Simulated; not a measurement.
S on a P site in InP

Computed with DFT PBE, scalar-relativistic, plane waves, PAW. Run with 420 eV cutoff, 2×2×2 k-mesh, shifted by half a step, Gaussian smearing of 0.02 eV, collinear spin in charge 0 alone.

Host crystal, relaxed:

```yaml
crystal:
  lattice:
    - [0.00000, 2.97989, 2.97989]
    - [2.97989, 0.00000, 2.97989]
    - [2.97989, 2.97989, 0.00000]
  atoms:
    - { symbol: In, position: [0.00000, 0.00000, 0.00000] }
    - { symbol: P, position: [0.25000, 0.25000, 0.25000] }
```

Supercell of 32 atoms, rows in host cell vectors: 1 1 -3; -3 1 1; 1 1 1. Atoms relax at the host's cell, keeping the symmetry that the supercell leaves at the site. The cell is small, so energies carry finite-size errors of tenths of an eV. The host's Kohn–Sham gap is 0.44 eV.

Starting moments were lost in some runs.

Defect: S on a P site, charge -1.

Command:

```bash
dft run input.yaml --threads 4 --pin off --max-ram 6144MiB --backend cpu --events-out ev --progress --plain --runs-dir out
```

The input:

```yaml
crystal:
  lattice:
    - [-5.9597880294, -5.9597880294, 5.9597880294]
    - [5.9597880294, -5.9597880294, -5.9597880294]
    - [5.9597880294, 5.9597880294, 5.9597880294]
  atoms:
    - { symbol: In, position: [0.25, 0.4925775393, 0.25] }
    - { symbol: In, position: [-0.0010006121, 0.4989993879, 0.4999235523] }
    - { symbol: In, position: [0.5010006121, 0.2509241644, 0.25] }
    - { symbol: In, position: [0.25, 0.2509241644, 0.5010006121] }
    - { symbol: In, position: [7.64477e-05, 0.2490758356, 0.7490758356] }
    - { symbol: In, position: [0.7490758356, 0.5000764477, 0.7490758356] }
    - { symbol: In, position: [0.4999235523, 0.4989993879, -0.0010006121] }
    - { symbol: In, position: [0.9925775393, 0.75, 0.25] }
    - { symbol: In, position: [0.7509241644, 0.0010006121, 0.25] }
    - { symbol: In, position: [0.5074224607, 0.0074224607, 0.5074224607] }
    - { symbol: In, position: [0.25, 0.0010006121, 0.7509241644] }
    - { symbol: In, position: [-0.0010006121, -7.64477e-05, -0.0010006121] }
    - { symbol: In, position: [0.7490758356, 0.2490758356, 7.64477e-05] }
    - { symbol: In, position: [0.7509241644, 0.75, 0.5010006121] }
    - { symbol: In, position: [0.5010006121, 0.75, 0.7509241644] }
    - { symbol: In, position: [0.25, 0.75, -0.0074224607] }
    - { symbol: S, position: [0.25, 0.75, 0.25] }
    - { symbol: P, position: [0.0014018373, 0.75, 0.5015429818] }
    - { symbol: P, position: [0.5015429818, 0.5014018373, 0.25] }
    - { symbol: P, position: [0.25, 0.5014018373, 0.5015429818] }
    - { symbol: P, position: [-0.0015429818, 0.4984570182, 0.7498588555] }
    - { symbol: P, position: [0.75, 0.75, 0.75] }
    - { symbol: P, position: [0.5015429818, 0.75, 0.0014018373] }
    - { symbol: P, position: [0.0014018373, 0.0015429818, 0.25] }
    - { symbol: P, position: [0.75, 0.25, 0.25] }
    - { symbol: P, position: [0.4985981627, 0.2501411445, 0.4985981627] }
    - { symbol: P, position: [0.25, 0.25, 0.75] }
    - { symbol: P, position: [-0.0015429818, 0.2498588555, -0.0015429818] }
    - { symbol: P, position: [0.7498588555, 0.4984570182, -0.0015429818] }
    - { symbol: P, position: [0.7501411445, -0.0014018373, 0.4985981627] }
    - { symbol: P, position: [0.4985981627, -0.0014018373, 0.7501411445] }
    - { symbol: P, position: [0.25, 0.0015429818, 0.0014018373] }
  host:
    lattice:
      - [0.0, 2.9798940147, 2.9798940147]
      - [2.9798940147, 0.0, 2.9798940147]
      - [2.9798940147, 2.9798940147, 0.0]
    atoms:
      - { symbol: In, position: [0.0, 0.0, 0.0] }
      - { symbol: P, position: [0.25, 0.25, 0.25] }
total_charge: -1
basis:
  ecutwfc: 420
  xc_grid: 2
kpoints:
  mp_grid: { grid: [2, 2, 2], shift: [0.5, 0.5, 0.5] }
hamiltonian:
  xc: pbe
scf:
  occupations: { method: gaussian, width: 0.02 }
output:
  forces: true
  stress: false
  eigenvalues: true
  charged_corrections:
    defect_position: [0.25, 0.75, 0.25]
    epsilon: [[15.0794, 0.0, 0.0], [0.0, 15.0794, 0.0], [0.0, 0.0, 15.0794]]
  write_density: true
  write_potential: true
  elf: true
  volumetric_format: npy
relax:
  adjacent_minimum: "off"
  f_tol: 0.025
  max_steps: 45
```

From the output:

```
Warning: RAYON_NUM_THREADS=4 ignored (pool sized by the plan → 4); use --threads N
Crystal: 32 atoms, lattice volume = 846.745 Å³
Basis set: ecut = 420 eV, 16487 PW (Γ), exchange–correlation on 144×144×144 points (8 copies of the dense FFT grid, shifted against one another)
Bands: 177, of which v1, the nominal top of the filled ones, is band 145 counted from 1 (144 counted from 0)
Symmetry: 24 space group operations
Space group: I-43m (ITA 217), of the structure as read, at distance tolerance 9.5e-5 Å
k-points: 2 of 8 (time reversal used)
relax step   1: F+E_penalty+E_count = -101802.21978944 eV  Δ(F+E_penalty+E_count) = +0.000e0 eV  max|allowed force component| = 1.945e-2 eV/Å  Δτ_max = 0.0000 Å
relax step   2: F+E_penalty+E_count = -101802.21978981 eV  Δ(F+E_penalty+E_count) = -3.797e-7 eV  max|allowed force component| = 1.946e-2 eV/Å  Δτ_max = 0.0000 Å
SCF converged after 3 iterations
Free energy (F): -101802.219790 eV
E sigma→0 (E₀):  -101802.219789 eV
Fermi energy:    8.057692 eV
```

The relaxation gained 0.00 eV in 2 steps. Time: 14 s on 4 threads of Intel(R) Xeon(R) 6975P-C (Granite Rapids), with other jobs on the host, peak memory 1.8 GiB.